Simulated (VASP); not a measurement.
The system is SnPt3.

```
CELL_PARAMETERS angstrom
4.00000 0.00000 0.00000
0.00000 4.00000 0.00000
0.00000 0.00000 4.00000
ATOMIC_POSITIONS crystal
Sn 0.00000 0.00000 0.00000
Pt 0.00000 0.50000 0.50000
Pt 0.50000 0.00000 0.50000
Pt 0.50000 0.50000 0.00000
```

Base run:

```yaml
Program: VASP 6.6.1
Functional: BLYP
Potentials_or_basis: VASP PAW PBE potentials, release 64 (Sn_d, Pt)
Cutoff: 520 eV
k_mesh: 6 × 6 × 6
Occupations: methfessel-paxton, width 0.1 eV
Spin: no spin polarisation
```

Its results: band gap on the k mesh none (metal or under the smearing width); pressure 24.1 GPa.

Task: The run is repeated on the same cell with these changes: functional from BLYP to PBEsol; further incar settings from ALGO = Normal; EDIFF = 1e-07; NBANDS = 30 to ALGO = Normal; EDIFF = 1e-06; NBANDS = 30. What comes out?

Result: Band gap on the k mesh none (metal or under the smearing width); pressure 1.1 GPa.

Caveats: so large a pressure means that the cell lies far from this level's equilibrium, or that cutoff or potentials fall short (some runs); the potentials were made for another functional, which shifts forces and pressure (some runs); the PAW data sets were made with another functional, which shifts forces and pressure a little (some runs).

Wall times with 4 atoms in the input: PBEsol single point, 24 s; BLYP single point, 41 s. They ran on one MPI rank of Intel Xeon 6975P-C (Granite Rapids). Launch command: `mpirun -np 1 vasp_std > vasp.out`. Each time covers all that its run computed. The hosts were shared with other jobs.
